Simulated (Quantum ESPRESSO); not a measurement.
**GeI2 under changes of volume**

One of the cells (33.433 Å³/atom); the others are scaled copies at fixed shape and fractional positions:

```
CELL_PARAMETERS angstrom
4.13000 0.00000 0.00000
-2.06500 3.57668 0.00000
0.00000 0.00000 6.79000
ATOMIC_POSITIONS crystal
I 0.66667 0.33333 0.75000
I 0.33333 0.66667 0.25000
Ge 0.00000 0.00000 0.00000
```

```yaml
Program: Quantum ESPRESSO 7.5
Functional: PBE
Potentials_or_basis: SSSP 1.3 efficiency PBE
Cutoff: 748 eV
Density_cutoff: 5987 eV
k_mesh: 8 × 8 × 4
Occupations: fermi-dirac, width 0.05 eV
Spin: no spin polarisation
```

```tsv
volume (Å³/atom)	energy over the lowest point (meV/atom)	pressure (GPa)	gap on the mesh (eV)	largest force (eV/Å)
31.427	?	?	?	?
32.096	76.78	5.9	1.84	0.719
32.765	54.11	4.9	1.87	0.589
33.433	35.46	4.0	1.90	0.467
34.102	20.44	3.2	1.92	0.352
34.771	8.72	2.4	1.94	0.245
35.439	0.00	1.7	1.96	0.145
```

Question: What does the run at 31.427 Å³/atom give?

Answer: Energy over the lowest point 103.88 meV/atom; pressure 7.0 GPa; gap on the mesh 1.81 eV; largest force 0.859 eV/Å.

Worked out: A Birch-Murnaghan fit of order 3 (a polynomial in V^(-2/3)) to the other rows has no minimum within the range. It gives 103.90 meV/atom at 31.427 Å³/atom, against the run's 103.88, and -dE/dV = 7.1 GPa, against 7.0. A straight line through the other rows of the gap, of slope 1.2 eV per unit of ln V, extrapolates to 1.82 eV, against the run's 1.81.

Energies are extrapolated to zero smearing.

Caveats: spin-orbit coupling is left out, which moves the levels of the heavy elements; the cell's inner coordinates are idealised or old, which leaves forces on the atoms; this functional lacks dispersion, which binds the layers, so the pressure and a relaxed spacing across them are unreliable.

A mesh can miss the band edges.

Run times: 7 timed runs behind this (PBE single point; inputs of 3 atoms) took 60 to 68 s of wall time each (median 64 s), on one thread of Arm Neoverse V1. Launch command: `OMP_NUM_THREADS=1 pw.x -in pw.in > pw.out`. The hosts were shared with other jobs.
